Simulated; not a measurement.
**CdHgTe2: what a guessed cell relaxes into**

Aim: relax a trial structure of CdHgTe2 and see where it ends.

Computed with an electronic-structure code (DFT PBE, scalar-relativistic, plane waves, PAW, unless a step's input says otherwise).

### 1 The system as given

Symmetry: Cm, No. 8, monoclinic system. Conventional cell: a = 7.573 Å, b = 4.429 Å, c = 7.165 Å, α = 90.00°, β = 90.00°, γ = 90.00°. Around Cd (site symmetry m) lie 4 Te at 2.68 to 2.70 Å. Hg (site symmetry m) is surrounded by 4 Te at 2.68 to 2.70 Å. Te (site symmetry m) is surrounded by 3 Hg at 2.68 to 2.70 Å and 1 Cd at 2.70 Å. Around Te (site symmetry m) lie 3 Cd at 2.68 to 2.70 Å and 1 Hg at 2.70 Å.

Structure file:

```cif
data_structure
_symmetry_space_group_name_H-M 'Cm'
_symmetry_Int_Tables_number 8
_cell_length_a 7.5733
_cell_length_b 4.4293
_cell_length_c 7.1648
_cell_angle_alpha 90.000
_cell_angle_beta 90.000
_cell_angle_gamma 90.000
_cell_volume 240.34
loop_
_atom_site_label
_atom_site_type_symbol
_atom_site_symmetry_multiplicity
_atom_site_Wyckoff_symbol
_atom_site_fract_x
_atom_site_fract_y
_atom_site_fract_z
_atom_site_occupancy
Cd1 Cd 2 a 0.84847 0.00000 0.50017 1
Hg1 Hg 2 a 0.15153 0.00000 0.00017 1
Te1 Te 2 a 0.81781 0.00000 0.12483 1
Te2 Te 2 a 0.18219 0.00000 0.62483 1
```

The start is an ordering of an alloy on its end members' structure types: elements ordered on the sites of the CdTe type, Cd/Hg on Cd (Cm, No. 8).

### 2 A first look at the guess

Contents of input.yaml:

```yaml
crystal:
  lattice:
    - [3.78666104, -2.21462757, 0.0]
    - [3.78666104, 2.21462757, 0.0]
    - [0.0, 0.0, 7.16483839]
  atoms:
    - { symbol: Cd, position: [0.848473, 0.848473, 0.50017297] }
    - { symbol: Hg, position: [0.151527, 0.151527, 0.00017297] }
    - { symbol: Te, position: [0.81781, 0.81781, 0.12482703] }
    - { symbol: Te, position: [0.18219, 0.18219, 0.62482703] }
basis:
  ecutwfc: 420
kpoints:
  mp_grid: { grid: [4, 4, 4] }
hamiltonian:
  xc: pbe
scf:
  occupations: { method: gaussian, width: 0.1 }
  lower_state_search: "off"
output:
  forces: true
  stress: true
  eigenvalues: true
```

Command:

```
> dft run input.yaml --threads 1 --pin off --max-ram 2560MiB --backend cpu --events-out ev --progress --plain --runs-dir out
```

Log (excerpt; [...] marks lines left out):

```text
[...]
SCF converged after 7 iterations
Free energy (F): -36028.227106 eV
[...]
E sigma→0 (E₀):  -36028.226806 eV
Entropy (-TS):   -0.000599 eV (-0.150 meV/atom)
Fermi energy:    10.225246 eV
[...]
--- Forces (eV/Å), atoms counted from 1 ---
  atom   1  Cd    -0.02678166    -0.00000000    -0.02838339
  atom   2  Hg    -0.02441989     0.00000000    -0.08150296
  atom   3  Te    -0.04696461    -0.00000000     0.22103174
  atom   4  Te     0.09816813     0.00000000    -0.11114804
[...]
--- Stress (GPa, compression-positive) ---
       11.170632      -0.000000      -0.009704
       -0.000000      11.007971       0.000000
       -0.009704       0.000000      10.917996
  P = ⅓ Tr σ = 11.0322 GPa (110.322 kbar)
--- Band table (eV; the first three rows and the last of 24) ---
[...]
```

Wall time 4.8 s (1 thread of Intel Xeon 6975P-C (Granite Rapids), shared host); peak memory 0.46 GiB.

The probe gives pressure 11.0 GPa, largest force 0.23 eV/Å, gap on this mesh 0.23 eV. A cheap, loose relaxation comes first.

### 3 Coarse relaxation

input.yaml, as its differences from that of step 2:

```diff
@@ -23 +23,6 @@
   eigenvalues: true
+relax:
+  adjacent_minimum: "off"
+  f_tol: 0.04
+  max_steps: 70
+  cell: { stress_tol: 0.4 }
```

Command:

```
> dft run input.yaml --threads 1 --pin off --max-ram 2560MiB --backend cpu --events-out ev --progress --plain --runs-dir out
```

Log:

```text
Warning: RAYON_NUM_THREADS=1 ignored (pool sized by the plan → 1); use --threads N
Engine: dft, x86_64-unknown-linux-gnu
Pseudopotentials: kind: paw
Pseudopotential: Cd, paw, valence charge 20, recommended cutoff 420 eV (normal), Cd.paw
Pseudopotential: Hg, paw, valence charge 20, recommended cutoff 420 eV (normal), Hg.paw
Pseudopotential: Te, paw, valence charge 16, recommended cutoff 420 eV (normal), Te.paw
Functional definition: PBE
  parameter kappa = 0.804
  parameter beta = 0.06672455060314922
  exchange = pbe_x(kappa = kappa, mu = beta*pi^2/3)
  correlation = pbe_c(beta = beta)
Crystal: 4 atoms, lattice volume = 120.169 Å³
Basis set: ecut = 420 eV, 2337 PW (Γ), exchange–correlation on 60×60×96 points (8 copies of the dense FFT grid, shifted against one another)
Bands: 44, of which v1, the nominal top of the filled ones, is band 36 counted from 1 (35 counted from 0)
Symmetry: 2 space group operations
Space group: Cm (ITA 8), of the structure as read, at distance tolerance 4.9e-5 Å
k-points: 24 of 64 (time reversal used)
Non-local potential: Cd, projectors of the file, l = 0: 3, l = 1: 2, l = 2: 2, l = 3: 1
Non-local potential: Hg, projectors of the file, l = 0: 3, l = 1: 2, l = 2: 2, l = 3: 1
Non-local potential: Te, projectors of the file, l = 0: 2, l = 1: 2, l = 2: 2, l = 3: 2
PAW form: soft (Blöchl's): semilocal exchange-correlation on the pseudo side does not see the compensation charge
PAW one-centre angular grid: Cd, 590 points (default); XC on 64 Gauss nodes
PAW one-centre angular grid: Hg, 590 points (default); XC on 64 Gauss nodes
PAW one-centre angular grid: Te, 590 points (default); XC on 64 Gauss nodes
Initial density: superposition of atomic densities (neutral atoms: chi_scale 0, normalization atom), corrected by the library's trained network
Initial wavefunctions: pseudopotential atomic-orbital guess
Functional: x = pbe(κ = 0.804, μ = 0.2195149727645171), c = pbe(β = 0.06672455060314922)
SCF iter   1: F=—  HF=-36028.226724 eV  |F-HF|=—  |Δ(HF+E_count)|=         —  Δρ=1.20e-3  dr2=2.33e-3  ethr=1.77e-3  ⟨swp⟩=8.3  Hψ=4486  notcnv=0
preconditioner: auto → Resta (q_TF=auto, 2.505 Å⁻¹)  ε∞=4.1  [insulator: Δε(μ)=0.228 eV  Ē_g=11.558 eV  σ=0.100 eV  W_gap=0.89  n_scr=34 (ndim 8)  ℏωp=20.3 eV  f_vac=0.146  D(μ)=0.13/eV (n_scr^D=0)  ε∞_Penn≈4.1]
SCF iter   2: F=—  HF=-36028.227166 eV  |F-HF|=—  |Δ(HF+E_count)|=   4.41e-4  Δρ=6.53e-4  dr2=7.86e-4  ethr=3.24e-6  ⟨swp⟩=3.5  Hψ=2265  notcnv=0  defer=3
SCF iter   3: F=—  HF=-36028.227104 eV  |F-HF|=—  |Δ(HF+E_count)|=   6.11e-5  Δρ=2.25e-4  dr2=7.97e-5  ethr=1.09e-6  ⟨swp⟩=2.0  Hψ=1409  notcnv=0  defer=3
SCF iter   4: F=—  HF=-36028.227094 eV  |F-HF|=—  |Δ(HF+E_count)|=   1.02e-5  Δρ=7.40e-5  dr2=8.94e-6  ethr=1.11e-7  ⟨swp⟩=2.0  Hψ=1429  notcnv=0  defer=3
SCF iter   5: F=—  HF=-36028.227103 eV  |F-HF|=—  |Δ(HF+E_count)|=   8.56e-6  Δρ=3.70e-5  dr2=2.11e-6  ethr=1.24e-8  ⟨swp⟩=2.2  Hψ=1471  notcnv=0  defer=3
SCF iter   6: F=—  HF=-36028.227105 eV  |F-HF|=—  |Δ(HF+E_count)|=   2.51e-6  Δρ=1.35e-5  dr2=2.89e-7  ethr=2.93e-9  ⟨swp⟩=2.0  Hψ=1813  notcnv=0  defer=3
SCF iter   7: F=-36028.227106 eV  HF=-36028.227106 eV  |F-HF|=3.67e-8  |Δ(HF+E_count)|=   2.84e-7  Δρ=3.58e-6  dr2=2.01e-8  ethr=1.39e-10  ⟨swp⟩=10.2  Hψ=4733  notcnv=0
SCF 1 converged in 7 iterations: F = -36028.227106 eV  dr2 = 2.01e-8
relax step   1: F+E_penalty+E_count = -36028.22710562 eV  Δ(F+E_penalty+E_count) = +0.000e0 eV  max|allowed force component| = 2.210e-1 eV/Å  Δτ_max = 0.0000 Å  P = +11.032 GPa  Ω = 120.169 Å³  (7 SCF iters, dr2 threshold 1.00e-7 eV, accepted)
Crystal: 4 atoms, lattice volume = 138.511 Å³
Basis set: ecut = 420 eV, 2731 PW (Γ), exchange–correlation on 60×60×96 points (8 copies of the dense FFT grid, shifted against one another)
Initial density: handed on by an earlier stage of this run
Initial wavefunctions: those handed on with the density
iter 1 solved again at ethr=1.65e-4 eV; its pass at ethr=3.10e-3 eV (dr2=1.19e-1 eV) is discarded
SCF iter   1: F=—  HF=-36028.950260 eV  |F-HF|=—  |Δ(HF+E_count)|=         —  Δρ=5.34e-3  dr2=1.20e-1  ethr=1.65e-4  ⟨swp⟩=1.2  Hψ=5573  notcnv=0
preconditioner: auto → Resta (q_TF=auto, 2.446 Å⁻¹)  ε∞=4.0  [insulator: Δε(μ)=0.784 eV  Ē_g=10.938 eV  σ=0.100 eV  W_gap=0.59  n_scr=34 (ndim 8)  ℏωp=18.9 eV  f_vac=0.198  D(μ)=0.51/eV (n_scr^D=0)  ε∞_Penn≈4.0]
SCF iter   2: F=—  HF=-36028.923362 eV  |F-HF|=—  |Δ(HF+E_count)|=   2.69e-2  Δρ=2.13e-3  dr2=1.67e-2  ethr=1.65e-4  ⟨swp⟩=2.0  Hψ=1501  notcnv=0
SCF iter   3: F=—  HF=-36028.920346 eV  |F-HF|=—  |Δ(HF+E_count)|=   3.02e-3  Δρ=8.12e-4  dr2=1.86e-3  ethr=2.32e-5  ⟨swp⟩=1.4  Hψ=1263  notcnv=0
SCF iter   4: F=—  HF=-36028.920699 eV  |F-HF|=—  |Δ(HF+E_count)|=   3.54e-4  Δρ=2.28e-4  dr2=1.55e-4  ethr=2.58e-6  ⟨swp⟩=2.0  Hψ=1408  notcnv=0
SCF iter   5: F=—  HF=-36028.920881 eV  |F-HF|=—  |Δ(HF+E_count)|=   1.82e-4  Δρ=1.16e-4  dr2=2.31e-5  ethr=2.15e-7  ⟨swp⟩=2.0  Hψ=1428  notcnv=0
SCF iter   6: F=—  HF=-36028.920903 eV  |F-HF|=—  |Δ(HF+E_count)|=   2.22e-5  Δρ=3.93e-5  dr2=2.55e-6  ethr=3.21e-8  ⟨swp⟩=2.0  Hψ=1507  notcnv=0
SCF iter   7: F=-36028.920909 eV  HF=-36028.920908 eV  |F-HF|=1.74e-7  |Δ(HF+E_count)|=   5.11e-6  Δρ=1.54e-5  dr2=3.50e-7  ethr=5.56e-10  ⟨swp⟩=10.6  Hψ=5043  notcnv=0
SCF 2 converged in 7 iterations: F = -36028.920909 eV  dr2 = 3.50e-7
relax step   2: F+E_penalty+E_count = -36028.92090851 eV  Δ(F+E_penalty+E_count) = -6.938e-1 eV  max|allowed force component| = 9.831e-2 eV/Å  Δτ_max = 0.0261 Å  P = +2.250 GPa  Ω = 138.511 Å³  energy of the carried Pulay correction = -4.349e-3 eV  (7 SCF iters, dr2 threshold 4.00e-7 eV, accepted)
Crystal: 4 atoms, lattice volume = 144.556 Å³
Basis set: ecut = 420 eV, 2811 PW (Γ), exchange–correlation on 60×60×96 points (8 copies of the dense FFT grid, shifted against one another)
iter 1 solved again at ethr=2.13e-5 eV; its pass at ethr=3.10e-3 eV (dr2=1.54e-2 eV) is discarded
SCF iter   1: F=—  HF=-36028.979870 eV  |F-HF|=—  |Δ(HF+E_count)|=         —  Δρ=3.76e-3  dr2=1.59e-2  ethr=2.13e-5  ⟨swp⟩=2.0  Hψ=5418  notcnv=0
preconditioner: auto → Resta (q_TF=auto, 2.429 Å⁻¹)  ε∞=4.0  [insulator: Δε(μ)=0.776 eV  Ē_g=10.720 eV  σ=0.100 eV  W_gap=0.57  n_scr=34 (ndim 8)  ℏωp=18.5 eV  f_vac=0.203  D(μ)=0.52/eV (n_scr^D=0)  ε∞_Penn≈4.0]
SCF iter   2: F=—  HF=-36028.976991 eV  |F-HF|=—  |Δ(HF+E_count)|=   2.88e-3  Δρ=1.90e-3  dr2=3.25e-3  ethr=2.13e-5  ⟨swp⟩=2.5  Hψ=1384  notcnv=0
SCF iter   3: F=—  HF=-36028.976925 eV  |F-HF|=—  |Δ(HF+E_count)|=   6.59e-5  Δρ=3.99e-4  dr2=1.93e-4  ethr=4.52e-6  ⟨swp⟩=2.0  Hψ=1422  notcnv=0
SCF iter   4: F=—  HF=-36028.977064 eV  |F-HF|=—  |Δ(HF+E_count)|=   1.39e-4  Δρ=9.17e-5  dr2=1.65e-5  ethr=2.67e-7  ⟨swp⟩=2.0  Hψ=1454  notcnv=0
SCF iter   5: F=—  HF=-36028.977073 eV  |F-HF|=—  |Δ(HF+E_count)|=   9.36e-6  Δρ=3.21e-5  dr2=2.30e-6  ethr=2.30e-8  ⟨swp⟩=2.0  Hψ=1438  notcnv=0
SCF iter   6: F=-36028.977078 eV  HF=-36028.977077 eV  |F-HF|=4.27e-7  |Δ(HF+E_count)|=   4.12e-6  Δρ=1.15e-5  dr2=2.91e-7  ethr=5.56e-10  ⟨swp⟩=7.5  Hψ=4554  notcnv=0
SCF 3 converged in 6 iterations: F = -36028.977078 eV  dr2 = 2.91e-7
relax step   3: F+E_penalty+E_count = -36028.97707761 eV  Δ(F+E_penalty+E_count) = -5.617e-2 eV  max|allowed force component| = 3.536e-2 eV/Å  Δτ_max = 0.0680 Å  P = +0.576 GPa  Ω = 144.556 Å³  energy of the carried Pulay correction = -5.651e-3 eV  (6 SCF iters, dr2 threshold 4.00e-7 eV, accepted)
Crystal: 4 atoms, lattice volume = 146.917 Å³
Basis set: ecut = 420 eV, 2871 PW (Γ), exchange–correlation on 60×60×96 points (8 copies of the dense FFT grid, shifted against one another)
iter 1 solved again at ethr=6.76e-6 eV; its pass at ethr=3.10e-3 eV (dr2=4.86e-3 eV) is discarded
SCF iter   1: F=—  HF=-36028.983018 eV  |F-HF|=—  |Δ(HF+E_count)|=         —  Δρ=2.15e-3  dr2=5.05e-3  ethr=6.76e-6  ⟨swp⟩=2.0  Hψ=5031  notcnv=0
preconditioner: auto → Resta (q_TF=auto, 2.423 Å⁻¹)  ε∞=4.0  [insulator: Δε(μ)=0.770 eV  Ē_g=10.648 eV  σ=0.100 eV  W_gap=0.59  n_scr=34 (ndim 8)  ℏωp=18.4 eV  f_vac=0.208  D(μ)=0.53/eV (n_scr^D=0)  ε∞_Penn≈4.0]
SCF iter   2: F=—  HF=-36028.982063 eV  |F-HF|=—  |Δ(HF+E_count)|=   9.55e-4  Δρ=1.07e-3  dr2=1.00e-3  ethr=6.76e-6  ⟨swp⟩=2.5  Hψ=1465  notcnv=0
SCF iter   3: F=—  HF=-36028.982019 eV  |F-HF|=—  |Δ(HF+E_count)|=   4.40e-5  Δρ=2.29e-4  dr2=6.05e-5  ethr=1.40e-6  ⟨swp⟩=2.0  Hψ=1421  notcnv=0
SCF iter   4: F=—  HF=-36028.982185 eV  |F-HF|=—  |Δ(HF+E_count)|=   1.66e-4  Δρ=5.27e-5  dr2=5.14e-6  ethr=8.40e-8  ⟨swp⟩=2.2  Hψ=1460  notcnv=0
SCF iter   5: F=—  HF=-36028.982186 eV  |F-HF|=—  |Δ(HF+E_count)|=   1.62e-6  Δρ=1.81e-5  dr2=6.03e-7  ethr=7.15e-9  ⟨swp⟩=2.0  Hψ=1465  notcnv=0
SCF iter   6: F=-36028.982187 eV  HF=-36028.982187 eV  |F-HF|=8.87e-8  |Δ(HF+E_count)|=   8.41e-7  Δρ=8.65e-6  dr2=1.18e-7  ethr=5.56e-10  ⟨swp⟩=7.0  Hψ=4221  notcnv=0
SCF 4 converged in 6 iterations: F = -36028.982187 eV  dr2 = 1.18e-7
relax step   4: F+E_penalty+E_count = -36028.98218724 eV  Δ(F+E_penalty+E_count) = -5.110e-3 eV  max|allowed force component| = 3.902e-2 eV/Å  Δτ_max = 0.0400 Å  P = -0.001 GPa  Ω = 146.917 Å³  energy of the carried Pulay correction = -6.144e-3 eV  (6 SCF iters, dr2 threshold 4.00e-7 eV, accepted)
Basis set: ecut = 420 eV, 2871 PW (Γ), exchange–correlation on 64×64×108 points (8 copies of the dense FFT grid, shifted against one another)
Initial wavefunctions: pseudopotential atomic-orbital guess (no wavefunctions were taken with the density)
iter 1 solved again at ethr=4.46e-7 eV; its pass at ethr=3.10e-3 eV (dr2=3.21e-4 eV) is discarded
SCF iter   1: F=—  HF=-36028.975238 eV  |F-HF|=—  |Δ(HF+E_count)|=         —  Δρ=5.19e-4  dr2=1.71e-5  ethr=4.46e-7  ⟨swp⟩=3.7  Hψ=6960  notcnv=0
preconditioner: auto → Resta (q_TF=auto, 2.423 Å⁻¹)  ε∞=4.0  [insulator: Δε(μ)=0.778 eV  Ē_g=10.644 eV  σ=0.100 eV  W_gap=0.59  n_scr=34 (ndim 8)  ℏωp=18.4 eV  f_vac=0.206  D(μ)=0.53/eV (n_scr^D=0)  ε∞_Penn≈4.0]
SCF iter   2: F=—  HF=-36028.983966 eV  |F-HF|=—  |Δ(HF+E_count)|=   8.73e-3  Δρ=2.63e-4  dr2=4.14e-6  ethr=2.38e-8  ⟨swp⟩=2.0  Hψ=1489  notcnv=0
SCF iter   3: F=—  HF=-36028.987321 eV  |F-HF|=—  |Δ(HF+E_count)|=   3.36e-3  Δρ=2.17e-5  dr2=1.52e-7  ethr=5.75e-9  ⟨swp⟩=2.3  Hψ=1737  notcnv=0
SCF iter   4: F=—  HF=-36028.987338 eV  |F-HF|=—  |Δ(HF+E_count)|=   1.70e-5  Δρ=4.76e-6  dr2=4.15e-8  ethr=2.10e-10  ⟨swp⟩=2.0  Hψ=1729  notcnv=0
SCF iter   5: F=—  HF=-36028.987339 eV  |F-HF|=—  |Δ(HF+E_count)|=   4.25e-7  Δρ=1.39e-6  dr2=8.15e-9  ethr=5.77e-11  ⟨swp⟩=2.0  Hψ=1488  notcnv=0
SCF iter   6: F=-36028.987339 eV  HF=-36028.987339 eV  |F-HF|=5.09e-11  |Δ(HF+E_count)|=   2.42e-8  Δρ=7.51e-7  dr2=7.55e-10  ethr=3.56e-12  ⟨swp⟩=6.1  Hψ=4012  notcnv=0
SCF 5 converged in 6 iterations: F = -36028.987339 eV  dr2 = 7.55e-10
relax step   5: F+E_penalty+E_count = -36028.98733894 eV  Δ(F+E_penalty+E_count) = -5.152e-3 eV  max|allowed force component| = 3.908e-2 eV/Å  Δτ_max = 0.0000 Å  P = +0.020 GPa  Ω = 146.917 Å³  stress off target by 1.82e-1 GPa  SCF on the basis re-selected at this cell (its energy is not comparable with the rows above)  (6 SCF iters)
basis re-selected at this cell: Δ(F+E_penalty+E_count) = -5.152e-3 eV, ΔP = +0.021 GPa vs the last step (what re-selecting the basis moved, of the pressure what is left beyond the Pulay correction that the steps carried, after the strain that the cell walked since its last selection, with what the two solves' SCF thresholds leave and, on support functions, any second-order correction that the steps lacked; it is no measure of the basis error at this ecutwfc). The dense FFT grid was sized anew with the basis: this SCF ran on 32×32×54 points, the steps before it on 30×30×48, so part of this shift can come from that change (see relax.cell in the input reference). This SCF's stress stands 1.82e-1 GPa from its target on what of the cell is left free (relax.cell.stress_tol is 4.00e-1 GPa) and its largest allowed force component is 3.91e-2 eV/Å (relax.f_tol is 4.00e-2 eV/Å): within both
SCF converged after 6 iterations
Free energy (F): -36028.987339 eV
Harris-Foulkes:  -36028.987339 eV  (|F-HF|=5.09e-11)
Internal energy: -36028.984679 eV  (E = F + TS)
E sigma→0 (E₀):  -36028.986009 eV
Entropy (-TS):   -0.002660 eV (-0.665 meV/atom)
Fermi energy:    6.994406 eV
--- Per-component energies (eV) ---
  E_band       = -1625.982453
  E_kinetic    = 1467.343281
  E_local      = -10592.892252  (includes V_loc(G=0)·N_el)
  E_nonlocal   = -514.301560
  E_hartree    = 5222.998120
  E_xc         = -644.237896
  E_vxc        = -690.134037  (∫ρ·V_xc dr)
  E_paw        = -23352.841223  (= ΣΔE_a)
  E_vpaw       = -1741.991837  (= ΣTr[D̂ρ^β])
  E_aug_tail   = 0.000566  (compensation charges beyond the density's cutoff)
  E_ewald      = -7615.053715
  E_smearing   = -0.002660  (= −TS)
  E_closure    = 0.000000  (closes the sum)
  Σ components = -36028.987339   (vs F -36028.987339, Δ=0.00e0)
--- Forces (eV/Å), atoms counted from 1 ---
  atom   1  Cd    -0.02242685    -0.00000000    -0.01011974
  atom   2  Hg     0.03907823     0.00000000    -0.00484733
  atom   3  Te    -0.03896407    -0.00000000    -0.00246603
  atom   4  Te     0.02231270     0.00000000     0.01742878
  max |Σ_I F_I| component: 4.33e-6 eV/Å
--- Stress (GPa, compression-positive) ---
        0.180855       0.000000      -0.015805
        0.000000      -0.109363       0.000000
       -0.015805       0.000000      -0.010629
  P = ⅓ Tr σ = 0.0203 GPa (0.203 kbar)
--- Band table (eV; the first three rows and the last of 24) ---
  k-point 0: bands = ["-107.4277", "-95.2252", "-56.2897", "-56.2858", "-56.2858", "-55.8875", "-55.8846", "-55.8837", "-29.2728", "-29.2713", "-29.2607", "-29.2584", "-29.2575", "-29.1894", "-29.1780", "-29.1779", "-29.1555", "-29.1553", "-4.1600", "-3.7375", "-1.2928", "-1.2896", "-1.1135", "-1.1129", "-1.1084", "0.3115", "0.3258", "0.6423", "0.6708", "0.6739", "2.4360", "6.1389", "6.1452", "6.6749", "6.9119", "6.9708", "6.9779", "8.1286", "11.3516", "11.4403", "11.6485", "12.5187", "12.5566", "13.7541"]
  k-point 1: bands = ["-107.4277", "-95.2252", "-56.2897", "-56.2858", "-56.2858", "-55.8875", "-55.8846", "-55.8837", "-29.2728", "-29.2713", "-29.2607", "-29.2584", "-29.2575", "-29.1894", "-29.1780", "-29.1779", "-29.1555", "-29.1553", "-4.1052", "-3.7926", "-1.2927", "-1.2897", "-1.1372", "-1.1131", "-1.1124", "0.3112", "0.3258", "0.5207", "0.6705", "0.6726", "2.9134", "5.4657", "6.2288", "6.2398", "6.8537", "6.8585", "7.7556", "8.3931", "11.3680", "11.4751", "11.5527", "12.2793", "12.3272", "13.2869"]
  k-point 2: bands = ["-107.4277", "-95.2252", "-56.2897", "-56.2858", "-56.2858", "-55.8875", "-55.8846", "-55.8837", "-29.2728", "-29.2713", "-29.2607", "-29.2584", "-29.2575", "-29.1894", "-29.1780", "-29.1779", "-29.1555", "-29.1553", "-4.0123", "-3.8859", "-1.2927", "-1.2897", "-1.1645", "-1.1134", "-1.1127", "0.3110", "0.3257", "0.4276", "0.6702", "0.6722", "3.7007", "4.4562", "6.3740", "6.3902", "6.6819", "6.6826", "8.0182", "8.6424", "11.7557", "11.7804", "11.8295", "11.8972", "11.9643", "12.0488"]
  k-point 23: bands = ["-107.4277", "-95.2252", "-56.2897", "-56.2859", "-56.2858", "-55.8876", "-55.8846", "-55.8837", "-29.2730", "-29.2710", "-29.2607", "-29.2584", "-29.2575", "-29.1892", "-29.1782", "-29.1779", "-29.1556", "-29.1549", "-3.6857", "-3.6634", "-1.2239", "-1.1875", "-1.1284", "-1.0984", "-0.8814", "0.4555", "0.4867", "0.6289", "0.6997", "0.8798", "2.1770", "2.8181", "5.4884", "5.5217", "5.6612", "5.6957", "8.4924", "9.1080", "10.5763", "10.8936", "13.3866", "13.5595", "13.7019", "13.9126"]
--- Relaxed structure (4 steps of the walk, 4 accepted, 1 SCFs on fresh bases) ---
  F+E_penalty+E_count = -36028.98733894 eV   max|allowed force component| = 3.908e-2 eV/Å   (the final SCF, on the basis selected at the relaxed cell)
  cell:  # Å, volume = 146.9166 Å³
    - [4.058219773993799, -2.3596512450013796, 0.00046562135182665255]
    - [4.058219773993799, 2.3596512450013796, 0.00046562135182665244]
    - [0.0008810140917105421, -9.781221296364815e-20, 7.671097506903469]
  atoms:
    - { symbol: Cd, position: [0.8357411837909855, 0.8357411837909855, 0.5008869594783409] }
    - { symbol: Hg, position: [0.16368121184353873, 0.16368121184353873, -0.0008006487149633332] }
    - { symbol: Te, position: [0.831561309430766, 0.831561309430766, 0.12649703707067633] }
    - { symbol: Te, position: [0.16901629493470963, 0.16901629493470963, 0.623416652165946] }
```

Wall time 28 s (1 thread of Intel Xeon 6975P-C (Granite Rapids), shared host); peak memory 0.52 GiB.

Step by step:

```
step  energy from step 1 (eV/cell)  largest force component (eV/Å)  pressure (GPa)  volume (Å³)
   1                        0.0000                          0.2210           11.03       120.17
   2                       -0.6938                          0.0983            2.25       138.51
   3                       -0.7500                          0.0354            0.58       144.56
   4                       -0.7551                          0.0390            0.00       146.92
   5                       -0.7602                          0.0391            0.02       146.92
```

Step 1 is the start. Step 5 repeats the geometry before it on a plane-wave basis chosen anew for that cell, so its energy need not be comparable with the rows above.

Lengths and angles in the start's conventional setting:

|  | before | after | change |
| --- | --- | --- | --- |
| a (Å) | 7.573 | 8.116 | +7.2 % |
| b (Å) | 4.429 | 4.719 | +6.5 % |
| c (Å) | 7.165 | 7.671 | +7.1 % |
| β (°) | 90.00 | 89.99 | 0.0 % |
| volume (Å³/atom) | 30.04 | 36.73 | +22.3 % |
| shortest distance (Å) | 2.681 | 2.864 | +6.8 % |
| space group (0.01 Å) | Cm | Cm | same |

Forces and stress were held to the start's 2 operations: a distortion of lower symmetry was not tested.

(Part 1 of 2 ends here.)
